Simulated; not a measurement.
**Settings and field gradients in Y2Ti2O7**

Cell: a computed structure from the Materials Project (it need not be an observed phase), atoms as given.

Space group Fd-3m:1 (No. 227); a = 10.1018 Å.

| site | Wyckoff | site symmetry | x | y | z |
| --- | --- | --- | --- | --- | --- |
| Y | 16d | .-3m | 0.3750 | 0.3750 | 0.6250 |
| Ti | 16c | .-3m | 0.3750 | 0.3750 | 0.1250 |
| O9 | 8b | -43m | 0.2500 | 0.2500 | 0.7500 |
| O11 | 48f | 2.mm | 0.7500 | 0.5451 | 0.2500 |

One atom of each set is listed; the run and its k-mesh use a cell of 22 atoms with edges of 7.14, 7.14, 7.14 Å.

Reference run. The numbers come from a DFT calculation (PBE, plane waves and PAW, scalar-relativistic, 420 eV cutoff, Γ-centred 4×4×4 k-points, Fermi–Dirac smearing 0.02 eV).

It gives V_zz (10²¹ V/m²) Y -13.00 (η 0.00), Ti 4.50 (η 0.00), O11 1.05 (η 0.75), among others. Each of these runs changes the input as listed (caps on SCF iterations aside):

A. scf.occupations: {method: fermi_dirac, width: 0.02} → {method: gaussian, width: 2.0}
B. basis.xc_grid: not typed → 4

**Question.** How does each run end, and how far do the gradients move?

**Answer.** 

```json
{"run": "A", "Y V_zz (η)": "-12.66 (0.00)", "Ti V_zz (η)": "4.14 (0.00)", "O11 V_zz (η)": "0.71 (0.44)", "largest change of a gradient tensor, all atoms": "0.71", "note": "converged"}
{"run": "B", "Y V_zz (η)": "-13.00 (0.00)", "Ti V_zz (η)": "4.50 (0.00)", "O11 V_zz (η)": "1.05 (0.75)", "largest change of a gradient tensor, all atoms": "0.00", "note": "converged"}
```

Run A moves them most, on O11 (V_zz from 1.05 to 0.71). Run A holds a smearing of electronvolts, so its numbers aren't properties of the crystal.

On the reference run: Without spin–orbit coupling (the program notes it for Y) the gradients can shift by some per cent, and by up to a factor of two, as the program warns.

Run times: 3 timed runs behind this (inputs of 22 atoms) took 10 to 13 s of wall time each, on one thread of AMD EPYC 9R45 (Zen 5). Launch command: `dft run input.yaml --threads 1 --pin off --max-ram 2560MiB --backend cpu --events-out ev --progress --plain --runs-dir out`. The hosts were shared, and the program was a development build.
